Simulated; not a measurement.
# YbNi2 (Fd-3m): notebook

One crystal, YbNi2, is run at these levels: PBE; tasks: single point.

All numbers are computed with an electronic-structure code; they aren't measurements. Logs are shortened: lines on timing, memory, paths and dates and some standing lists are left out, and cuts for length are marked.

## (1) The structure

It takes space group Fd-3m (No. 227, cubic). The conventional cell has a = 7.099 Å, b = 7.099 Å, c = 7.099 Å, α = 90.00°, β = 90.00°, γ = 90.00°. Yb (site symmetry -43m) has 12 Ni at 2.94 Å and 4 Yb at 3.07 Å as nearest neighbours. Ni (site symmetry -3m) is surrounded by 6 Ni at 2.51 Å.

## (2) Single point, PBE, collinear spin, ferromagnetic start

File input.yaml:

```yaml
crystal:
  lattice:
    - [0.0, 3.5495, 3.5495]
    - [3.5495, 0.0, 3.5495]
    - [3.5495, 3.5495, 0.0]
  atoms:
    - { symbol: Yb, position: [0.75, 0.75, 0.75], spin: 1.0 }
    - { symbol: Yb, position: [0.5, 0.5, 0.5], spin: 1.0 }
    - { symbol: Ni, position: [0.125, 0.625, 0.125], spin: 1.0 }
    - { symbol: Ni, position: [0.125, 0.125, 0.625], spin: 1.0 }
    - { symbol: Ni, position: [0.625, 0.125, 0.125], spin: 1.0 }
    - { symbol: Ni, position: [0.125, 0.125, 0.125], spin: 1.0 }
hamiltonian:
  xc: pbe
  pseudopotentials: { kind: paw }
magnetization:
  spin_polarized: true
  initial_magnetization: 6.0
  spin_locking: { lock_magnetization: hard }
kpoints:
  mp_grid: { grid: [6, 6, 6] }
scf:
  occupations: { method: fermi_dirac, width: 0.05 }
  lower_state_search: "off"
output:
  forces: true
  stress: true
  eigenvalues: true
```

Potentials or basis: built-in PAW.

Started as:

```
$ dft run input.yaml --threads 2 --pin off --max-ram 5632MiB --backend cpu --events-out ev --progress --plain --runs-dir out
```

The program printed:

```text
Warning: output.stress: scf.convergence.dr2_threshold = 1e-7 eV (the SCF's general default) is looser than the 6e-10 eV advised for a printed stress (1e-10 eV for each atom of the cell: 6). What an SCF threshold leaves in a stress goes as its square root, and in the free energy as the threshold itself, and one threshold admits the most on a small cell: of the crystals measured, under no hybrid functional and no lock of the moments, on runs that ended without the residual-converged pass, on stresses that held no estimate of that error, the worst erred by over 100 MPa in a component at 1e-7 eV an atom and by under 5 at 1e-10. Set scf.convergence.dr2_threshold to 6e-10 eV or tighter. The threshold is an SCF's pass mark: one that does not reach it within its budget of iterations ends unconverged, or closes short of it on a stop that the run arms, and scf.convergence.dr2_threshold's page says what that costs each kind of run
Warning: RAYON_NUM_THREADS=2 ignored (pool sized by the plan → 2); use --threads N
Engine: dft, x86_64-unknown-linux-gnu
Pseudopotentials: kind: paw
Pseudopotential: Yb, paw, valence charge 24, recommended cutoff 420 eV (normal), Yb.paw
Pseudopotential: Ni, paw, valence charge 18, recommended cutoff 420 eV (normal), Ni.paw
Functional definition: PBE
  parameter kappa = 0.804
  parameter beta = 0.06672455060314922
  exchange = pbe_x(kappa = kappa, mu = beta*pi^2/3)
  correlation = pbe_c(beta = beta)
Crystal: 6 atoms, lattice volume = 89.440 Å³
Basis set: ecut = 420 eV, 1807 PW (Γ), exchange–correlation on 72×72×72 points (8 copies of the dense FFT grid, shifted against one another)
Bands: 76, of which v1, the nominal top of the filled ones, is band 60 counted from 1 (59 counted from 0)
Symmetry: 48 space group operations
Space group: Fd-3m (ITA 227), of the structure as read, at distance tolerance 4.5e-5 Å
Magnetic group: BNS 227.128 (UNI 1630), of the structure as read, at distance tolerance 4.5e-5 Å
k-points: 16 of 216
Non-local potential: Yb, projectors of the file, l = 0: 3, l = 1: 2, l = 2: 2, l = 3: 3
Non-local potential: Ni, projectors of the file, l = 0: 3, l = 1: 2, l = 2: 3, l = 3: 1
PAW form: soft (Blöchl's): semilocal exchange-correlation on the pseudo side does not see the compensation charge
PAW one-centre angular grid: Yb, 590 points (default); XC on 64 Gauss nodes
PAW one-centre angular grid: Ni, 590 points (default); XC on 64 Gauss nodes
Initial density: superposition of atomic densities (chi_scale 0.1, normalization cell)
Starting moments: Σ|m| = 6 μB on 6 of 6 sites
Initial wavefunctions: pseudopotential atomic-orbital guess
Functional: x = pbe(κ = 0.804, μ = 0.2195149727645171), c = pbe(β = 0.06672455060314922)
SCF iter   1: F=—  HF=-50962.757157 eV  |F-HF|=—  |Δ(HF+E_count)|=         —  Δρ=4.83e-1 (↑1.15e-1 ↓4.83e-1)  dr2=3.39e2  dr2_m=2.80e1  M=6.000 μB ∫|m|=6.330 μB  β_m=0.30  ethr=3.10e-3  ⟨swp⟩=5.5  Hψ=10256  notcnv=0  defer=4
preconditioner: auto → Kerker (q_TF=auto, 2.865 Å⁻¹)  [metal: Δε(μ)=0.002 eV  Ē_g=9.495 eV  σ=0.050 eV  W_gap=0.01  n_scr=26 (ndim 8)  ℏωp=36.0 eV  f_vac=0.000  D(μ)=42.55/eV (n_scr^D=1242)]
spin=Collinear: Kerker preconditioning applied to the charge; magnetization (m = ρ↑ − ρ↓) channel mixes plain (no charge-response kernel on spin).
SCF iter   2: F=—  HF=-51008.149254 eV  |F-HF|=—  |Δ(HF+E_count)|=    4.54e1  Δρ=3.49e-1 (↑1.33e-1 ↓3.49e-1)  dr2=1.60e2  dr2_m=1.14e1  M=6.000 μB ∫|m|=6.001 μB  β_m=0.23  ethr=3.10e-3  ⟨swp⟩=4.2  Hψ=7383  notcnv=0  defer=103
SCF iter   3: F=—  HF=-50960.581513 eV  |F-HF|=—  |Δ(HF+E_count)|=    4.76e1  Δρ=1.91e-1 (↑2.66e-2 ↓1.91e-1)  dr2=2.71e1  dr2_m=6.74e0  M=6.000 μB ∫|m|=6.000 μB  β_m=0.31  ethr=3.10e-3  ⟨swp⟩=4.0  Hψ=6856  notcnv=0  defer=162
[... 14 lines left out ...]
SCF iter  18: F=—  HF=-50948.544818 eV  |F-HF|=—  |Δ(HF+E_count)|=   1.63e-7  Δρ=1.71e-5 (↑7.53e-6 ↓1.71e-5)  dr2=4.95e-7  dr2_m=2.53e-8  M=6.000 μB ∫|m|=6.000 μB  β_m=0.85  ethr=5.52e-9  ⟨swp⟩=1.2  Hψ=2272  notcnv=0  defer=185
SCF iter  19: F=—  HF=-50948.544818 eV  |F-HF|=—  |Δ(HF+E_count)|=   2.61e-7  Δρ=6.91e-5 (↑4.43e-6 ↓6.91e-5)  dr2=5.03e-6  dr2_m=8.67e-7  M=6.000 μB ∫|m|=6.000 μB  β_m=0.85  ethr=4.12e-10  ⟨swp⟩=2.0  Hψ=4055  notcnv=0  defer=185
SCF iter  20: F=—  HF=-50948.544819 eV  |F-HF|=—  |Δ(HF+E_count)|=   2.91e-8  Δρ=5.35e-5 (↑3.20e-6 ↓5.35e-5)  dr2=3.00e-6  dr2_m=5.25e-7  M=6.000 μB ∫|m|=6.000 μB  β_m=0.93  ethr=4.12e-10  ⟨swp⟩=1.4  Hψ=2282  notcnv=0  defer=185
SCF iter  21: F=-50948.544818 eV  HF=-50948.544818 eV  |F-HF|=8.53e-8  |Δ(HF+E_count)|=   4.36e-8  Δρ=7.79e-6 (↑6.54e-7 ↓7.79e-6)  dr2=6.82e-8  dr2_m=1.06e-8  M=6.000 μB ∫|m|=6.000 μB  ethr=8.33e-11  ⟨swp⟩=11.8  Hψ=12154  notcnv=0
SCF 1 converged in 21 iterations: F = -50948.544818 eV  dr2 = 6.82e-8
SCF converged after 21 iterations
Stability checked in part: among states of this total moment the steps that led to this state did not find it unstable. No probe was made; neither looks for a lower state of another moment (fixed_total_moment; see scf.lower_state_search)
Magnetization: 6.0000 μB (63.0000 up, 57.0000 down)
Absolute magnetization: 6.0000 μB (∫|ρ↑−ρ↓|, with the PAW one-centre terms)
Spin contamination: 0.0169 ħ² per cell (⟨S²⟩ above its minimum at these occupations)
Per-site moments (μB) at R_I (Å): [(0.6871356645945944, 1.2140245933784195), (0.6871356645945952, 1.2140245933784195), (0.9581215212395399, 1.0353236519264306), (0.9581215212395402, 1.0353236519264306), (0.9581215212395409, 1.0353236519264306), (0.958121521239541, 1.0353236519264306)]
Free energy (F): -50948.544818 eV
Harris-Foulkes:  -50948.544818 eV  (|F-HF|=8.53e-8)
Internal energy: -50948.370433 eV  (E = F + TS)
E sigma→0 (E₀):  -50948.457626 eV
Entropy (-TS):   -0.174386 eV (-29.064 meV/atom)
Fermi energy:    17.844187 (↑ 18.687293, ↓ 17.001082) eV
--- Per-component energies (eV) ---
  E_band       = -871.875793
  E_kinetic    = 1864.989311
  E_local      = -24476.790825  (includes V_loc(G=0)·N_el)
  E_nonlocal   = 3581.893043
  E_hartree    = 10415.057776
  E_xc         = -679.317771
  E_vxc        = -861.870188  (∫ρ·V_xc dr)
  E_paw        = -21191.505699  (= ΣΔE_a)
  E_vpaw       = -1810.216481  (= ΣTr[D̂ρ^β])
  E_aug_tail   = 0.002051  (compensation charges beyond the density's cutoff)
  E_ewald      = -20462.698318
  E_smearing   = -0.174386  (= −TS)
  E_closure    = -0.000000  (closes the sum)
  Σ components = -50948.544818   (vs F -50948.544818, Δ=0.00e0)
--- Forces (eV/Å), atoms counted from 1 ---
  atom   1  Yb    -0.00000000     0.00000000     0.00000000
  atom   2  Yb     0.00000000    -0.00000000    -0.00000000
  atom   3  Ni     0.00000000    -0.00000000     0.00000000
  atom   4  Ni     0.00000000    -0.00000000     0.00000000
  atom   5  Ni     0.00000000    -0.00000000    -0.00000000
  atom   6  Ni     0.00000000    -0.00000000    -0.00000000
  max |Σ_I F_I| component: 4.63e-18 eV/Å
--- Stress (GPa, compression-positive) ---
        7.390353       0.000000      -0.000000
        0.000000       7.390353       0.000000
        0.000000      -0.000000       7.390353
  P = ⅓ Tr σ = 7.3904 GPa (73.904 kbar)
--- Band table (eV; the first three rows and the last of 32) ---
  k-point 0 ↑: bands = ["-86.3613", "-86.3417", "-86.3417", "-86.3417", "-46.9948", "-46.8621", "-46.8621", "-46.8621", "-46.6546", "-46.6546", "-46.6397", "-46.6397", "-46.6397", "-46.5985", "-46.5985", "-46.5985", "-34.1300", "-34.0101", "-6.5387", "-6.5387", "-6.5387", "-6.0618", "-6.0618", "-6.0618", "9.7295", "13.1776", "13.4878", "13.4878", "13.4878", "14.3400", "14.3400", "14.5497", "14.5497", "14.5497", "15.7382", "15.7382", "15.7382", "15.8230", "15.8230", "15.8230", "15.8740", "15.8740", "16.2445", "16.2445", "16.2445", "16.2594", "16.3191", "16.3191", "16.3191", "16.3487", "16.3737", "16.3737", "16.3737", "16.4528", "16.4528", "16.4528", "16.6228", "16.6228", "16.6228", "17.1438", "17.1438", "17.7644", "17.7644", "17.7644", "18.0787", "19.7053", "19.7053", "19.7053", "24.1401", "25.0138", "25.0138", "25.4548", "25.4548", "25.4548", "28.0114", "28.0114"]
  k-point 1 ↑: bands = ["-86.3604", "-86.3427", "-86.3417", "-86.3417", "-46.9880", "-46.8673", "-46.8613", "-46.8613", "-46.6531", "-46.6531", "-46.6416", "-46.6388", "-46.6388", "-46.6018", "-46.6018", "-46.5985", "-34.1241", "-34.0160", "-6.5541", "-6.5541", "-6.5406", "-6.0665", "-6.0455", "-6.0455", "10.0523", "13.2437", "13.5421", "13.5421", "13.5514", "14.3745", "14.3745", "14.4097", "14.5730", "14.5730", "15.5803", "15.6597", "15.6597", "15.6988", "15.6988", "15.7902", "15.8338", "15.8338", "16.1873", "16.1899", "16.1899", "16.2384", "16.2668", "16.2668", "16.2771", "16.3170", "16.3170", "16.3247", "16.3836", "16.3836", "16.4037", "16.4037", "16.4152", "16.4472", "16.6234", "16.8905", "17.6356", "17.6356", "17.7356", "18.0890", "18.0890", "19.7142", "19.7142", "20.6708", "24.6732", "24.7391", "24.7391", "25.2319", "25.5598", "25.5598", "26.8449", "26.8449"]
  k-point 2 ↑: bands = ["-86.3580", "-86.3451", "-86.3417", "-86.3417", "-46.9716", "-46.8801", "-46.8595", "-46.8595", "-46.6503", "-46.6503", "-46.6454", "-46.6353", "-46.6353", "-46.6098", "-46.6098", "-46.5985", "-34.1095", "-34.0305", "-6.5822", "-6.5822", "-6.5523", "-6.0670", "-6.0156", "-6.0156", "10.9284", "13.1469", "13.6736", "13.6736", "13.8382", "14.0485", "14.4765", "14.4765", "14.6813", "14.6813", "15.1335", "15.2351", "15.2731", "15.2731", "15.4144", "15.4144", "15.7344", "15.7980", "15.7980", "15.9510", "15.9510", "16.1788", "16.2445", "16.2445", "16.3187", "16.3187", "16.3193", "16.3335", "16.3397", "16.3655", "16.3655", "16.4150", "16.4150", "16.4287", "16.4586", "16.6245", "17.9060", "18.2122", "18.2122", "18.6255", "18.6255", "19.7429", "19.7429", "20.9464", "24.1156", "24.1156", "24.5021", "25.6939", "25.6939", "25.7807", "26.1861", "26.1861"]
  k-point 15 ↓: bands = ["-85.2692", "-85.2692", "-85.2591", "-85.2591", "-45.7422", "-45.7422", "-45.6780", "-45.6780", "-45.6561", "-45.6561", "-45.6458", "-45.6458", "-45.6294", "-45.6294", "-45.6163", "-45.6163", "-33.7845", "-33.7845", "-6.4065", "-6.4065", "-6.0574", "-6.0574", "-5.6898", "-5.6898", "13.0945", "13.0945", "14.5020", "14.5020", "15.0837", "15.0837", "15.2371", "15.2371", "15.3628", "15.3628", "15.6440", "15.6440", "15.8428", "15.8428", "15.9452", "15.9452", "16.2752", "16.2752", "16.5401", "16.5401", "16.7029", "16.7029", "16.7185", "16.7185", "16.7969", "16.7969", "16.8067", "16.8067", "16.8324", "16.8324", "16.8682", "16.8682", "16.9199", "16.9199", "17.0943", "17.0943", "17.7704", "17.7704", "19.7906", "19.7906", "20.5933", "20.5933", "21.5774", "21.5774", "23.1645", "23.1645", "23.8776", "23.8776", "26.4850", "26.4850", "27.8938", "27.8938"]
```

Run time: 14 s. Hardware: 2 threads of AMD EPYC 7R43 (Zen 3), shared host; peak memory 0.57 GiB.

Results:

```
Free energy     : -50948.5448 eV
Pressure        : 7.4 GPa
Net moment      : 6.00 μB per cell
Absolute moment : 6.00 μB per cell
Site moments    : Yb +0.69; Ni +0.96 μB
```

Caveat: spin-orbit coupling is left out, which moves the levels of the heavy elements; the total moment is fixed, so each spin has its own Fermi level; without U or exact exchange the f levels are misplaced, which can close gaps and shift moments and volumes; the thresholds are loose for stress. The state reached can hang on the start; a lower one may exist.

## (3) Single point, PBE, collinear spin, ferromagnetic start

File input.yaml:

```yaml
crystal:
  lattice:
    - [0.0, 3.5495, 3.5495]
    - [3.5495, 0.0, 3.5495]
    - [3.5495, 3.5495, 0.0]
  atoms:
    - { symbol: Yb, position: [0.75, 0.75, 0.75], spin: 1.25 }
    - { symbol: Yb, position: [0.5, 0.5, 0.5], spin: 1.25 }
    - { symbol: Ni, position: [0.125, 0.625, 0.125], spin: 1.25 }
    - { symbol: Ni, position: [0.125, 0.125, 0.625], spin: 1.25 }
    - { symbol: Ni, position: [0.625, 0.125, 0.125], spin: 1.25 }
    - { symbol: Ni, position: [0.125, 0.125, 0.125], spin: 1.25 }
hamiltonian:
  xc: pbe
  pseudopotentials: { kind: paw }
magnetization:
  spin_polarized: true
  initial_magnetization: 7.5
  spin_locking: { lock_magnetization: hard }
kpoints:
  mp_grid: { grid: [6, 6, 6] }
scf:
  occupations: { method: fermi_dirac, width: 0.05 }
  lower_state_search: "off"
output:
  forces: true
  stress: true
  eigenvalues: true
  write_density: true
  write_potential: true
  elf: true
  volumetric_format: npy
```

Potentials or basis: built-in PAW.

Started as:

```
$ dft run input.yaml --threads 2 --pin off --max-ram 5632MiB --backend cpu --events-out ev --progress --plain --runs-dir out
```

Run time: 20 s. Hardware: 2 threads of AMD EPYC 7R43 (Zen 3), shared host; peak memory 0.58 GiB.

The run converged. Its results:

```yaml
Free_energy: -50947.1010 eV
Pressure: 9.2 GPa
Net_moment: 7.50 μB per cell
Absolute_moment: 7.50 μB per cell
Site_moments: Yb +0.87; Ni +1.14 μB
```

Caveat: spin-orbit coupling is left out, which moves the levels of the heavy elements; the total moment is fixed, so each spin has its own Fermi level; without U or exact exchange the f levels are misplaced, which can close gaps and shift moments and volumes; the thresholds are loose for stress. The state reached can hang on the start; a lower one may exist.
